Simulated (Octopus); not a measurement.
# LaP (Fm-3m) in Octopus: reference runs

Aim: a first look at LaP with PBE, on the cell as given.

Program: Octopus 16.4. These are calculated values, not measurements. Logs are shortened: lines on timing, memory, paths and dates and some standing lists are left out, and cuts for length are marked.

## 1. The crystal as given

Symmetry: Fm-3m, No. 225, cubic system. Conventional cell: a = 6.025 Å, b = 6.025 Å, c = 6.025 Å, α = 90.00°, β = 90.00°, γ = 90.00°. La (site symmetry m-3m) is surrounded by 6 P at 3.01 Å. P (site symmetry m-3m) has 6 La at 3.01 Å as nearest neighbours.

## 2. Single point, PBE

File inp:

```
CalculationMode = gs
UnitsOutput = eV_Angstrom
PeriodicDimensions = 3
ExperimentalFeatures = yes
PseudopotentialSet = pseudodojo_pbe
%LatticeParameters
 1*angstrom | 1*angstrom | 1*angstrom
%
%LatticeVectors
 0 | 3.0125 | 3.0125
 3.0125 | 0 | 3.0125
 3.0125 | 3.0125 | 0
%
%ReducedCoordinates
 "La" | 0 | 0 | 0
 "P" | 0.5 | 0.5 | 0.5
%
%Spacing
 0.11514374*angstrom | 0.11514374*angstrom | 0.11514374*angstrom
%
DerivativesOrder = 8
%KPointsGrid
 8 | 8 | 8
%
KPointsUseSymmetries = yes
XCFunctional = gga_x_pbe + gga_c_pbe
SmearingFunction = fermi_dirac
Smearing = 0.05*eV
ExtraStates = 10
Eigensolver = chebyshev_filter
ConvRelDens = 3e-7
MaximumIter = 120
```

Potentials or basis: pseudodojo_pbe (PseudoDojo 0.5, PBE).

Run with:

```bash
$ OMP_NUM_THREADS=1 octopus > out.log
```

out.log:

```text
Running octopus

[... 17 lines left out ...]

****************************** Species *******************************
  Species 'La'
    type             : pseudopotential
    file             : 'La.upf'
    file format      : UPF2
    valence charge   : 11.0
    atomic number    :  57
    form on file     : kleinman-bylander
    lmax             : 3
    llocal           : -1
    projectors per l : 2
    total projectors : 8
    application form : kleinman-bylander
    orbitals         : 10
    bound orbitals   : 10

  Species 'P'
    type             : pseudopotential
    file             : 'P.upf'
    file format      : UPF2
    valence charge   : 5.0
    atomic number    :  15
    form on file     : kleinman-bylander
    lmax             : 2
    llocal           : -1
    projectors per l : 2
    total projectors : 6
    application form : kleinman-bylander
    orbitals         :  4
    bound orbitals   :  4

**********************************************************************

***************************** Symmetries *****************************
Space group No.  225
International: Fm-3m
Schoenflies: Oh^5
Info: The system has    48 symmorphic symmetries that can be used.
  Index                Rotation matrix                      Fractional translations
    1 :     1   0   0     0   1   0     0   0   1      0.000000    0.000000    0.000000
    2 :    -1   0   0     0  -1   0     0   0  -1      0.000000    0.000000    0.000000
    3 :     1   0  -1     1   0   0     1  -1   0      0.000000    0.000000    0.000000
    4 :    -1   0   1    -1   0   0    -1   1   0      0.000000    0.000000    0.000000
    5 :     0   1  -1     1   0  -1     0   0  -1      0.000000    0.000000    0.000000
    6 :     0  -1   1    -1   0   1     0   0   1      0.000000    0.000000    0.000000
[... 40 lines left out ...]
   47 :     0   1  -1    -1   1   0     0   1   0      0.000000    0.000000    0.000000
   48 :     0  -1   1     1  -1   0     0  -1   0      0.000000    0.000000    0.000000
[... 258 lines left out ...]
     18      27       16.550153    0.000000   ( 1.2E-01)
     17      25       16.661639    0.000000   ( 1.5E-01)
     18      18       17.122593    0.000000   ( 1.5E-01)
     18      25       17.606801    0.000000   ( 1.8E-01)
     18      28       17.728663    0.000000   ( 1.6E-01)

Density of states:

--------------------------%-------------------------------------------
--------------------------%-------------------------------------------
--------------------------%-------------------------------------------
--------------------------%-------------------------------------------
--------------------------%------------------------------%------------
--------------------------%-----------------------------%%%-----------
%-------------------------%---------------------%-------%%%%----------
%-------------------------%---------%-----------%%------%%%%%%--------
%------------------------%%---------%---------%%%%----%%%%%%%%-%------
%------------------------%%--------%%---------%%%%---%%%%%%%%%%%%%%---
                                                  ^

Fermi energy =     6.011063 eV

**********************************************************************

*********************** SCF CYCLE ITER #    2 ************************
 etot  = -1.14902911E+03 abs_ev   =  4.47E-01 rel_ev   =  5.31E-03
 ediff =        5.39E-03 abs_dens =  5.71E-01 rel_dens =  3.57E-02
Matrix vector products: 725
Converged eigenvectors: 0
[... 219 lines left out ...]
Fermi energy =     6.222370 eV

**********************************************************************

Info: restarting mixing.

*********************** SCF CYCLE ITER #   21 ************************
 etot  = -1.14691847E+03 abs_ev   =  2.07E-05 rel_ev   =  2.52E-07
 ediff =        8.32E-06 abs_dens =  1.48E-05 rel_dens =  9.22E-07
Matrix vector products: 725
Converged eigenvectors: 15
[... 43 lines left out ...]
*********************** SCF CYCLE ITER #   25 ************************
 etot  = -1.14691798E+03 abs_ev   =  6.17E-05 rel_ev   =  7.51E-07
 ediff =        2.84E-06 abs_dens =  2.04E-06 rel_dens =  1.28E-07
Matrix vector products: 725
Converged eigenvectors: 0

#  State  KPoint  Eigenvalue [eV]  Occupation    Error
      1       1      -25.565678    2.000000   ( 1.4E-07)
      1       2      -25.558637    2.000000   ( 7.5E-08)
      1       3      -25.556315    2.000000   ( 8.7E-08)
      1       4      -25.548273    2.000000   ( 9.4E-08)
      1       5      -25.542643    2.000000   ( 7.8E-08)
      1       6      -25.541562    2.000000   ( 7.9E-08)
      1      10      -25.533822    2.000000   ( 9.0E-08)
      1       7      -25.531208    2.000000   ( 8.4E-08)
[... 23 lines left out ...]
     18      20       11.496503    0.000000   ( 3.0E-03)
     18      21       11.496962    0.000000   ( 6.5E-03)
     18      27       11.574527    0.000000   ( 5.5E-03)
     18      26       11.708395    0.000000   ( 5.4E-03)
     18      23       11.748756    0.000000   ( 6.2E-03)
     18      24       11.785845    0.000000   ( 4.4E-04)
     18      19       11.803981    0.000000   ( 2.5E-02)
     18      29       12.251261    0.000000   ( 2.0E-03)

Density of states:

---------------------------------------------------------------%------
---------------------------------------------------------------%------
---------------------------------------------------------------%------
---------------------------------------------------------------%------
---------------------------------------------------------------%%-----
------------------------------%--------------------------------%%-----
------------------------------%--------------------------------%%-----
%----------------------------%%-------------------------%------%%-----
%----------------------------%%------------%-----------%%------%%%%%--
%----------------------------%%-----------%%----------%%%%---%%%%%%%%-
                                                          ^

Fermi energy =     6.222365 eV

**********************************************************************

Info: SCF converged in   25 iterations

** Warning:
**   Some of the states are not fully converged!

Info: Number of matrix-vector products:      18125
Info: Finished writing information to 'restart/gs'.

Octopus emitted 29 warnings.
```

static/info:

```text
**

********************** Brillouin zone sampling ***********************
Dimensions of the k-point grid      =  8  8  8
Total number of k-points            = 512
[... 632 lines left out ...]
      rel_energy =  6.72946415E-08 ( 0.00000000E+00)
      abs_dens =  2.04204362E-06 ( 0.00000000E+00)
      rel_dens =  1.27627726E-07 ( 3.00000000E-07)
      abs_evsum =  6.16654293E-05 ( 0.00000000E+00) [eV]
      rel_evsum =  7.51000832E-07 ( 0.00000000E+00)

Forces on the ions [eV/A]
 Ion                        x              y              z
   1        La   0.00000000E+00   0.00000000E+00   0.00000000E+00
   2         P   0.00000000E+00   0.00000000E+00   0.00000000E+00
 ----------------------------------------------------------
 Max abs force   0.00000000E+00   0.00000000E+00   0.00000000E+00
   Total force   0.00000000E+00   0.00000000E+00   0.00000000E+00
```

It took 15 min on 1 thread of Arm Neoverse V2, shared host; peak memory 1.3 GiB.

Results:

- Free energy: -1146.9201 eV
- Band gap on the k mesh: none (metal or under the smearing width)
